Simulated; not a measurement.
**GeTe: how the settings move a single-point run**

How sensitive is a single-point run of GeTe to its settings? A reference run comes first, then one run with altered input.

Method: reference: DFT, PBEsol, all-electron LAPW, scalar-relativistic.

## Step 1: Starting point

Symmetry: R3m, No. 160, trigonal system. The conventional cell has a = 4.224 Å, b = 4.224 Å, c = 11.128 Å, α = 90.00°, β = 90.00°, γ = 120.00°. Around Ge (site symmetry 3m) lie 3 Te at 2.84 Å. Te (site symmetry 3m) is surrounded by 3 Ge at 2.84 Å.

Structure file:

```xyz
2
Lattice="2.1118 1.2193 3.7094 -2.1118 1.2193 3.7094 0.0000 -2.4385 3.7094" Properties=species:S:1:pos:R:3 pbc="T T T"
Ge    0.0000    0.0000    0.0865
Te    0.0000    0.0000    5.2439
```

## Step 2: Baseline

File input.yaml:

```yaml
crystal:
  lattice:
    - [2.111804045, 1.2192506339, 3.7094323355]
    - [-2.111804045, 1.2192506339, 3.7094323355]
    - [0.0, -2.4385012677, 3.7094323355]
  atoms:
    - { symbol: Ge, position: [0.00777681, 0.00777681, 0.00777681] }
    - { symbol: Te, position: [0.47122319, 0.47122319, 0.47122319] }
kpoints:
  mp_grid: { grid: [9, 9, 9] }
scf:
  occupations: { method: fermi_dirac, width: 0.03 }
hamiltonian:
  xc: pbesol
  pseudopotentials: { kind: all_electron, lapw: { basis_error: 0.00025 } }
output:
  forces: true
  stress: true
  eigenvalues: true
```

Started as:

```console
dft run input.yaml --threads 1 --pin off --max-ram 2048MiB --backend cpu --events-out ev --progress --plain --runs-dir out
```

## Step 3: Again, with occupations.method cold, occupations.width 0.005, spin_polarized true

Changes to input.yaml since step 2:

```diff
@@ -11,3 +11,3 @@
 scf:
-  occupations: { method: fermi_dirac, width: 0.03 }
+  occupations: { method: cold, width: 0.005 }
 hamiltonian:
@@ -19 +19,3 @@
   eigenvalues: true
+magnetization:
+  spin_polarized: true
```

Q: Predict the outcome of this session. Wanted: for each run, ending; energy change; pressure; gap; force.

The runs gave:

| run | ending | energy change | pressure (GPa) | gap (eV) | force (eV/Å) | cycles | time |
| --- | --- | --- | --- | --- | --- | --- | --- |
| reference | converged | 0 | -2.6 | 0.71 | 0.05 | 7 | 33 s |
| 1: occupations.method cold, occupations.width 0.005, spin_polarized true | converged | 0.0 meV/atom (σ→0) | -2.6 | 0.71 | 0.05 | 9 | 65 s |

Residual by cycle in the longest SCF loop of each run; runs are numbered as in the table. The quantity is the density residual dr2, in eV.

| cycle | reference | run 1 |
| --- | --- | --- |
| 1 | 0.075 | 0.0537 |
| 2 | 0.0133 | 0.0769 |
| 3 | 0.00404 | 0.0269 |
| 4 | 3.1e-5 | 0.0124 |
| 5 | 2.0e-6 | 1.5e-4 |
| 6 | 1.7e-7 | 8.9e-6 |
| 7 | 8.7e-9 | 7.8e-7 |
| 8 | - | 5.1e-8 |
| 9 | - | 2.7e-9 |

With the changed smearing and spin polarisation the energy stays within 0.5 meV/atom: no moment survives, so both runs end on the same non-magnetic state. The gap of the sound run lacks spin-orbit coupling.

Cost: of two timed runs behind this (inputs of 2 atoms), the shorter took 33 s of wall time and the longer 65 s, on one thread of Intel Xeon Platinum 8488C (Sapphire Rapids). The hosts were shared, so the times are rough. The program was a development build.
